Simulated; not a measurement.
Convergence test, CaSi2

Level of theory: DFT PBEsol, scalar-relativistic, plane waves, PAW.

```xyz
6
Lattice="1.9348 1.1171 10.1159 -1.9348 1.1171 10.1159 0.0000 -2.2341 10.1159" Properties=species:S:1:pos:R:3 pbc="T T T"
Ca    0.0000    0.0000   27.9224
Ca    0.0000    0.0000    2.4254
Si    0.0000    0.0000   19.8313
Si    0.0000    0.0000   10.5165
Si    0.0000    0.0000    5.5329
Si    0.0000    0.0000   24.8149
```

The plane-wave cutoff is 420 eV. The occupation rule is Gaussian smearing, 0.1 eV and the spin treatment is unpolarised.

The atoms are held and the k-point mesh is swept. Energies are extrapolated to zero smearing and count from the reference run, 18×18×18. The cell isn't necessarily relaxed at this level. The meshes are Γ-centred. Pressure is positive in compression.

Question: Tried: 3×3×3, 6×6×6, 9×9×9, 12×12×12, 15×15×15, 18×18×18. From which k-point mesh on does the energy per atom stay within 100, 10 and 1 meV of the reference?

Answer: 6×6×6 for 100 meV, 6×6×6 for 10 meV, 12×12×12 for 1 meV. The reference itself isn't shown to be converged. At 6×6×6, where the energy is within 10 meV, force components still miss by up to 0.076 eV/Å, where the largest force is 0.092 eV/Å.

| mesh | ΔE (meV/atom) | P (GPa) | largest change of a force component (eV/Å) | irreducible points |
| --- | --- | --- | --- | --- |
| 3×3×3 | 127 | -1.02 | 0.153 | 6 |
| 6×6×6 | 1.63 | -1.57 | 0.076 | 32 |
| 9×9×9 | -1.72 | -1.53 | 0.012 | 85 |
| 12×12×12 | -0.38 | -1.49 | 0.046 | 189 |
| 15×15×15 | 0.20 | -1.51 | 0.016 | 344 |
| 18×18×18 | 0.00 | -1.53 | 0.000 | 580 |

Cost: 6 timed runs behind this (PBEsol single point; inputs of 6 atoms) needed 2.2 s to 1.9 min of wall time each (median 37 s), on one thread (processor not recorded). The program was a development build.
